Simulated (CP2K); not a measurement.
The system is ZrO2.

```
Zr O
1.0
     6.05305    0.00000    0.00000
     3.38962    5.01497    0.00000
    -4.72134   -2.50748    2.83918
Zr O
2 4
Direct
  0.75000 0.25000 0.50000
  0.00000 0.00000 0.00000
  0.54839 0.04839 0.50000
  0.95161 0.45161 0.50000
  0.20161 0.20161 0.00000
  0.79839 0.79839 0.00000
```

Measurements of this composition are mostly on another form, of space group No. 14.

Base run:

- Program: CP2K 2026.2
- Functional: PBEsol
- Potentials or basis: GTH_POTENTIALS Zr GTH-PBE-q12, O GTH-PBE-q6; DZVP-MOLOPT-SR-GTH basis
- Density cutoff: 8163 eV
- k mesh: 7 × 7 × 7
- Occupations: fermi-dirac, width 0.05 eV
- Spin: no spin polarisation
- Hubbard terms: Zr d U = 6.0 eV

Its results: band gap on the k mesh 5.34 eV, indirect (least direct gap 5.61 eV); largest force 0.211 eV/Å.

Task: After a change of settings the same cell gave: band gap on the k mesh 4.27 eV, indirect (least direct gap 4.52 eV); largest force 0.162 eV/Å. Which change was it?
A. hubbard terms from Zr d U = 6.0 eV to Zr d U = 8.0 eV
B. hubbard terms from Zr d U = 6.0 eV to none
C. hubbard terms from Zr d U = 6.0 eV to Zr d U = 2.0 eV

Result: C.

Caveats: this program's U acts on Mulliken populations of all basis functions of the shell, so it isn't the U of plane-wave codes; energies scatter by some meV and the pressure isn't listed; the potentials were made for another functional, which shifts forces and pressure; an odd mesh through Γ misses points on the zone boundary, where band edges often lie; the basis of atomic orbitals isn't converged, which shifts pressures, moduli and gaps.

Time and hardware: 5 timed runs behind this (inputs of 6 atoms) took 2.1 min of wall time each, on one thread of Arm Neoverse V2. Launch command: `OMP_NUM_THREADS=1 cp2k.psmp -i zro2_pdos.inp -o zro2_pdos.out`. The hosts were shared with other jobs, which can slow a run.
